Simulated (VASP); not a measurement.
Fe2O3 (Hematite):

```xyz
10
Lattice="2.5190 1.4543 4.5907 -2.5190 1.4543 4.5907 0.0000 -2.9087 4.5907" Properties=species:S:1:pos:R:3 pbc="T T T"
Fe    0.0000    0.0000    4.8932
Fe    0.0000    0.0000    1.9928
Fe    0.0000    0.0000    8.8788
Fe    0.0000    0.0000   11.7792
O     0.7706   -1.5740    8.0337
O    -1.7484    0.1197    8.0337
O     0.9779    1.4543    8.0337
O    -0.7706    1.5740    5.7383
O     1.7484   -0.1197    5.7383
O    -0.9779   -1.4543    5.7383
```

Base run:

* Program: VASP 6.6.1
* Functional: PBE
* Potentials or basis: VASP PAW PBE potentials, release 64 (Fe, O)
* Cutoff: 520 eV
* k mesh: 7 × 7 × 7
* Occupations: gaussian, width 0.014 eV
* Spin: collinear spin, ferromagnetic start
* Starting moments: [3.0, 3.0, 3.0, 3.0, 0.0, 0.0, 0.0, 0.0, 0.0, 0.0] μB

Its results: net moment 13.68 μB per cell; site moments Fe +3.10; O +0.15 μB.

Task: After a change of settings the same cell gave: net moment 14.39 μB per cell; site moments Fe +3.19; O +0.16 μB. Which change was it?
A. occupations from gaussian, width 0.014 eV to fermi-dirac, width 0.05 eV; further incar settings from ALGO = Normal; EDIFF = 1e-07; NBANDS = 49 to ALGO = Fast; EDIFF = 1e-06; NBANDS = 49
B. occupations from gaussian, width 0.014 eV to gaussian, width 0.011 eV; further incar settings from ALGO = Normal; EDIFF = 1e-07; NBANDS = 49 to ALGO = Normal; EDIFF = 1e-06; NBANDS = 49
C. functional from PBE to revPBE; occupations from gaussian, width 0.014 eV to fermi-dirac, width 0.05 eV
D. occupations from gaussian, width 0.014 eV to gaussian, width 0.012 eV; further incar settings from ALGO = Normal; EDIFF = 1e-07; NBANDS = 49 to ALGO = Fast; EDIFF = 1e-07; NBANDS = 49

Result: C.

Caveats: only a ferromagnetic start was run, and an antiferromagnetic order may lie lower in energy.

Not every run made on this cell is shown here.

Wall time of the runs with 10 atoms in the input: PBE single point (6 runs), 5.6 to 14 min each; revPBE band structure, 18 min; PBE band structure, 22 min. They ran on one MPI rank of various AMD EPYC and Intel Xeon processors. Launch command: `mpirun -np 1 vasp_std > vasp.out`. The times give a sense of scale, and aren't a controlled comparison. The hosts were shared with other jobs, which can slow a run.
